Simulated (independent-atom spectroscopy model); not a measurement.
Calculated thin-foil intensities (RBEB ionisation, xraylib yields and rates) for an ideal detector. Only a fixed set of main lines is modelled (Kα, Kβ; from Sc Lℓ, Lη, Lα, Lβ1-4,6,15, Lγ1-3; from Gd Mα and Mβ, which are rough), and Siegbahn partners within 80 eV are merged at their weighted mean. Lines under 0.5 % are left out. Conditions: 200 keV beam, spectrum up to 20 keV.

Question: Every element of the compound shows at least one peak. Which elements are present, and in what ratio?

| energy (keV) | relative intensity |
| --- | --- |
| 1.582 | 1.6 |
| 1.649 | 0.58 |
| 1.806 | 38.9 |
| 1.872 | 16.7 |
| 1.943 | 2.3 |
| 2.010 | 100.0 |
| 2.136 | 4.4 |
| 14.142 | 22.8 |
| 15.832 | 3.6 |

In this model the signal per atom, relative to the largest, is 1.00 for the peak at 1.806, 0.856 for the peak at 2.010.

Answer: SrP₃. Assignments: 1.582 Sr Lℓ, 1.649 Sr Lη, 1.806 Sr Lα1,2, 1.872 Sr Lβ1, 1.943 Sr Lβ3,4, 2.010 P Kα1,2, 2.136 P Kβ1,3, 14.142 Sr Kα1,2, 15.832 Sr Kβ1,3. Intensity over signal per atom gives Sr 38.9/1.00 ≈ 39, P 100.0/0.856 ≈ 120, in the ratio 1 : 3.
